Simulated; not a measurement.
The geometry is COD entry 1008162, unchecked; take it as a test cell. The listed cell was then made from it by scaling, straining or moving an atom.

An input for CuRhO₂: DFT, PBEsol, all-electron LAPW, scalar-relativistic.

Command: `dft run input.yaml --threads 1 --pin off --max-ram 4096MiB --backend cpu --events-out ev --progress --plain --runs-dir out` The run took 6.1 min on 1 thread of Arm Neoverse V1, with other jobs on the host, peak memory 2.5 GiB.

```yaml
crystal:
  lattice:
    - [1.5476828264, 0.8935550964, 5.7595629586]
    - [-1.5476828264, 0.8935550964, 5.7595629586]
    - [0.0, -1.7871101929, 5.7595629586]
  atoms:
    - { symbol: Cu, position: [0.0, 0.0, 0.0] }
    - { symbol: Rh, position: [0.5, 0.5, 0.5] }
    - { symbol: O, position: [0.111, 0.111, 0.111] }
    - { symbol: O, position: [0.889, 0.889, 0.889] }
kpoints:
  mp_grid: { grid: [14, 14, 14] }
  band_path:
    path:
      - [0.0, 0.0, 0.0]
      - [0.5, 0.5, 0.5]
      - [0.8172871277, 0.1827128723, 0.5]
      - [0.5, -0.1827128723, 0.1827128723]
      - [0.5, 0.0, 0.0]
      - [0.0, 0.0, 0.0]
      - [0.3413564362, -0.3413564362, 0.0]
      - [0.6586435639, 0.0, 0.3413564361]
      - [0.5, 0.0, 0.5]
    npoints: 5
scf:
  occupations: { method: fermi_dirac, width: 0.05 }
hamiltonian:
  xc: pbesol
  pseudopotentials: { kind: all_electron, lapw: { basis_error: 0.001 } }
output:
  forces: true
  stress: true
  eigenvalues: true
```

The results part of the log:

```
SCF 1 converged in 12 iterations: F = -179202.032665 eV  dr2 = 1.78e-8
the search or the solves at the SCF's close seem to have found levels that the self-consistency loop had missed (the run counts 2). By its estimate they hold under 1e-12 electrons; where the run keeps them, the occupations were computed again with them
NSCF: frozen V_eff on 41 k-points
SCF converged after 12 iterations
Free energy (F): -179202.032665 eV
Harris-Foulkes:  -179202.032665 eV  (|F-HF|=4.68e-8)
Internal energy: -179202.032612 eV  (E = F + TS)
E sigma→0 (E₀):  -179202.032638 eV
Entropy (-TS):   -0.000053 eV (-0.013 meV/atom)
Fermi energy:    13.022144 eV
--- Per-component energies (eV) ---
  E_band       = -9401.247335
  E_kinetic    = 185376.282961
  E_xc         = -5967.336707
  E_electrostatic = -358610.978865  (all electrons and nuclei)
  E_smearing   = -0.000053  (= −TS)
  E_closure    = 0.000000  (closes the sum)
  E_atoms      = -179176.627082  (free atoms, spherical and without spin; not in F)
  Σ components = -179202.032665   (vs F -179202.032665, Δ=0.00e0)
  Basis errors (estimates in eV, not in F): energy 4.6e-4 per atom: plane waves 4.2e-4 (2.5e-4 summed), levels above the bands 8.4e-99, relativity 5.8e-8, radial functions 4.1e-5, core shells 1.0e-8; eigenvalues (radial functions only) 7.9e-6; not estimated: angular momenta, meshes, grids; target (lapw.basis_error) 1.0e-3; muffin-tin radii O 0.859 Å, Cu 1.059 Å, Rh 1.061 Å
--- Forces (eV/Å), atoms counted from 1 ---
  atom   1  Cu    -0.00000000    -0.00000000     0.00000000
  atom   2  Rh     0.00000000     0.00000000     0.00000000
  atom   3  O      0.00000000     0.00000000    -1.15931949
  atom   4  O      0.00000000    -0.00000000     1.15931949
  max |Σ_I F_I| component: 1.25e-30 eV/Å
--- Stress (GPa, compression-positive) ---
       -1.835559      -0.000000       0.000000
       -0.000000      -1.835559       0.000000
        0.000000       0.000000     -11.822733
  P = ⅓ Tr σ = -5.1646 GPa (-51.646 kbar)
--- Band table (eV; the first three rows and the last of 288) ---
  k-point 0: bands = ["-579.5790", "-492.6725", "-492.6725", "-465.8790", "-465.8790", "-465.8173", "-284.1806", "-284.1806", "-284.0053", "-284.0053", "-283.9809", "-98.8829", "-65.9239", "-56.5720", "-56.3493", "-56.3493", "-33.8706", "-33.8706", "-33.7039", "-7.5192", "-5.9395", "4.5039", "5.5822", "5.5822", "8.5051", "9.1214", "9.4958", "9.4958", "10.6345", "10.6345", "10.8059", "10.8059", "11.0848", "11.0848", "12.0270", "14.3195", "15.7496", "15.7496", "18.9814", "20.6920", "24.5632", "28.8212"]
  k-point 1: bands = ["-579.5790", "-492.6725", "-492.6725", "-465.8790", "-465.8790", "-465.8173", "-284.1806", "-284.1806", "-284.0053", "-284.0053", "-283.9809", "-98.8829", "-65.9233", "-56.5720", "-56.3496", "-56.3494", "-33.8791", "-33.8725", "-33.7025", "-7.4693", "-5.9638", "4.5770", "5.5563", "5.6340", "8.5816", "8.9048", "9.3079", "9.4700", "10.6669", "10.6938", "10.8051", "10.8158", "11.1705", "11.2351", "12.0400", "14.3861", "15.5669", "15.7012", "19.2030", "20.8104", "24.7492", "27.6057"]
  k-point 2: bands = ["-579.5790", "-492.6725", "-492.6725", "-465.8790", "-465.8790", "-465.8173", "-284.1806", "-284.1806", "-284.0053", "-284.0053", "-283.9809", "-98.8829", "-65.9214", "-56.5719", "-56.3506", "-56.3496", "-33.9029", "-33.8779", "-33.6985", "-7.3280", "-6.0312", "4.7868", "5.5125", "5.7794", "8.2011", "8.8509", "8.9400", "9.5947", "10.6681", "10.7737", "10.7835", "10.8427", "11.3564", "11.5789", "12.0805", "14.5184", "15.1895", "15.5766", "19.7242", "21.1557", "25.0909", "25.6770"]
  k-point 287: bands = ["-579.5790", "-492.6725", "-492.6725", "-465.8790", "-465.8790", "-465.8173", "-284.1806", "-284.1806", "-284.0053", "-284.0053", "-283.9809", "-98.8829", "-65.9239", "-56.5720", "-56.3493", "-56.3493", "-33.8706", "-33.8706", "-33.7039", "-7.4265", "-6.0824", "5.3718", "5.6278", "5.6278", "6.9343", "9.0911", "9.0911", "9.2482", "10.7168", "10.7168", "10.9183", "10.9183", "11.4122", "11.4122", "12.6396", "15.1900", "15.5468", "15.5468", "17.3926", "21.1623", "25.2936", "28.6005"]
```
